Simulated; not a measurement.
## TiP₂O₇: O-17 nuclear quadrupole resonance

Cell: a Materials Project structure (computed, not necessarily an observed phase), atoms as given.

Space group P2_1 (No. 4); a = 4.8463, b = 7.9965, c = 6.9876 Å, β = 106.01°.

| site | Wyckoff | site symmetry | x | y | z |
| --- | --- | --- | --- | --- | --- |
| Ti | 2a | 1 | 0.7863 | 0.5487 | 0.2702 |
| P3 | 2a | 1 | 0.6096 | 0.8653 | 0.4946 |
| P4 | 2a | 1 | 0.7622 | 0.2875 | 0.8896 |
| O7 | 2a | 1 | 0.9746 | 0.7329 | 0.1693 |
| O8 | 2a | 1 | 0.8422 | 0.3936 | 0.0754 |
| O9 | 2a | 1 | 0.8486 | 0.9925 | 0.5452 |
| O10 | 2a | 1 | 0.7196 | 0.6899 | 0.4803 |
| O11 | 2a | 1 | 0.5799 | 0.3731 | 0.3659 |
| O12 | 2a | 1 | 0.4300 | 0.6404 | 0.0973 |
| O13 | 2a | 1 | 0.4174 | 0.9121 | 0.2770 |

One atom of each set is listed.

Level of theory: DFT, r2SCAN, plane waves and PAW, scalar-relativistic, 500 eV cutoff, Γ-centred 5×3×4 k-points, Fermi–Dirac smearing 0.02 eV.

O-17: I = 5/2, Q = -25.58 mb (year-2017 value). Static lattice, zero field.

(1) At which frequencies do the O-17 NQR lines lie?

Answers

(1) For I = 5/2 and η = 0 the lines are 3|C_Q|/20 and twice that; η pulls their ratio below 2.

```csv
site,atoms,V_zz (10²¹ V/m²),C_Q (MHz),η,line frequencies (MHz)
O7,2,9.52,-5.89,0.10,"0.893, 1.76"
O8,2,9.55,-5.91,0.08,"0.891, 1.77"
O9,2,9.37,-5.80,0.12,"0.883, 1.73"
O10,2,9.01,-5.57,0.18,"0.864, 1.66"
O11,2,9.03,-5.58,0.08,"0.844, 1.67"
O12,2,9.16,-5.67,0.33,"0.945, 1.67"
O13,2,12.93,-8.00,0.49,"1.48, 2.30"
```

At O7, O8, O9, O10, O11 and O12 V_zz points along the shorter of its two bonds, to P (within 11°) in each case. At O13 V_zz runs parallel to the line that joins its two neighbours (within 2°).

The largest force is 0.3 eV/Å, so the atoms aren't at the calculated equilibrium and relaxing them would move these values.

Timing: the run behind this (20 atoms in its input) took 3.1 min of wall time on one thread of Arm Neoverse V1. Launch command: `dft run input.yaml --threads 1 --pin off --max-ram 2560MiB --backend cpu --events-out ev --progress --plain --runs-dir out`. The host was shared, and the program was a development build.
